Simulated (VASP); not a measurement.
A run of VASP 6.6.1:

INCAR

```
SYSTEM = MgCdTe2
  PREC = Accurate
  ENCUT = 520
  EDIFF = 1E-6
  ISMEAR = 0
  SIGMA = 0.05
  LREAL = .False.
  LASPH = .True.
  NELM = 100
  ALGO = Normal
  ISIF = 2
  LWAVE = .False.
  LCHARG = .False.
  GGA = PE
  NBANDS = 21
```

Contents of KPOINTS:

```
Automatic mesh
0
Gamma
  6 6 4
  0 0 0
```

Contents of POSCAR:

```
MgCdTe2
1.0
    4.6492545743      0.0000000000      0.0000000000
    0.0000000000      4.6492545743      0.0000000000
    0.0000000000      0.0000000000      6.5380788167
Mg Cd Te
1 1 2
Direct
    0.4386353241      0.5000000000      0.5000000000
    0.0455078795      0.0000000000      0.0000000000
   -0.0571658774      0.5000000000      0.2560865045
    0.5287626304      0.0000000000      0.7439134955
```

Potentials or basis: VASP PAW PBE potentials, release 64 (Mg, Cd, Te).

Command:

```bash
$ cat potpaw_PBE.64/Mg/POTCAR potpaw_PBE.64/Cd/POTCAR potpaw_PBE.64/Te/POTCAR > POTCAR
$ mpirun -np 1 vasp_std > vasp.out
```

Hardware: 1 thread of Intel(R) Xeon(R) Platinum 8488C (Sapphire Rapids), on a shared host.

Q: How long does it take, and how much memory?

A: It took 2.2 min on 1 thread of Intel(R) Xeon(R) Platinum 8488C (Sapphire Rapids), on a shared host, peak memory 0.36 GiB. Counts: scf iterations 14, k points 56.
